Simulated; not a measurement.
NaCuO2: energy along a strain

NaCuO2, C2/m, a = 6.639 Å, b = 2.781 Å, c = 6.130 Å, β = 120.4°. The structure is a COD entry; whether it is the stable form wasn't checked. The program: PBE+U, PAW, 420 eV, Γ-centred 12×12×6 mesh on 4 atoms, Gaussian smearing 0.05 eV; U_eff Cu 4.00 eV; no spin polarisation. Cell vectors (Å): 3.319 -1.391 -0.084; 3.319 1.391 -0.084; -3.399 0.000 5.372. The cell is strained by x per cent times the pattern (0 0 0 0 0 1) in the order xx yy zz yz xz xy (engineering shears), with fractional coordinates held. y is the free energy over the start, V0 = 12.199 Å³/atom. Symmetry makes y even in x.

```
x (%) y (meV/atom)
-6.00          2.57
-3.00          0.64
 0.00          0.00
 1.50          0.15
 4.50          1.45
 5.25             ?
```

Question: Fit y = c2 x² + c4 x⁴ to the other rows, get the stiffness along the pattern, and predict the missing energy.

Answer: Least squares on the rows shown. y = 0.07136 x² + 1.839×10⁻⁶ x⁴. The clamped-ion stiffness p·C·p = 2 × 0.7136 eV × 160.2 / 12.199 Å³ = 18.7 GPa, which is C66 in these axes. At x = 5.25 the fit asked for gives 1.97 meV/atom. The run gave 1.97 meV/atom, the same to the digits shown.

Cost: 6 runs of about 4.6 core-minutes in all, on Arm Neoverse V1 (shared hosts).